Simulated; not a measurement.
Ti2AlC: random displacements

The calculation used an electronic-structure code, DFT PBEsol, scalar-relativistic, plane waves, PAW. Cutoff 420 eV, Γ-centred 18×18×4 k-points, Gaussian smearing of 0.15 eV. No spin polarisation. Energies are free energies at this smearing, counted from the undisturbed cell; pressure is positive in compression.

The starting cell (relaxed at this level; it needn't be the usual structure):

```
Ti Al C
1.0
     3.03791    0.00000    0.00000
    -1.51895    2.63091    0.00000
     0.00000    0.00000   13.63650
Ti Al C
4 2 2
Direct
  0.33333 0.66667 0.08328
  0.66667 0.33333 0.58328
  0.66667 0.33333 0.91672
  0.33333 0.66667 0.41672
  0.33333 0.66667 0.75000
  0.66667 0.33333 0.25000
  0.00000 0.00000 0.00000
  0.00000 0.00000 0.50000
```

The atoms are displaced (Å, in the unstrained cell):

```csv
atom,ux,uy,uz
Ti1,0.051,0.231,-0.027
Ti2,0.127,-0.027,0.138
Ti3,-0.184,0.000,0.119
Ti4,-0.102,0.038,0.144
Al5,-0.080,-0.158,0.264
Al6,0.211,0.050,-0.252
C7,-0.113,0.020,-0.214
C8,0.091,-0.154,-0.173
```

The cell is not strained.

**Question.** What are the energy change, the stress and the forces?

**Answer.** ΔE = 387.6 meV/atom; stress (xx, yy, zz, yz, xz, xy; compression positive) (14.97, 7.69, 12.82, 0.10, -10.09, -1.37) GPa.
| atom | Fx (eV/Å) | Fy | Fz |
| --- | --- | --- | --- |
| Ti1 | -1.53 | -2.04 | -0.03 |
| Ti2 | -0.80 | -0.59 | -0.47 |
| Ti3 | 2.01 | 0.77 | -3.72 |
| Ti4 | 4.96 | -3.26 | -5.13 |
| Al5 | 0.03 | 0.37 | -1.63 |
| Al6 | -0.34 | 0.28 | 1.82 |
| C7 | 0.00 | 0.62 | 3.73 |
| C8 | -4.32 | 3.85 | 5.44 |

Cost: 1 run of about 1.2 core-minutes, on AMD EPYC 9R45 (Zen 5) (shared hosts).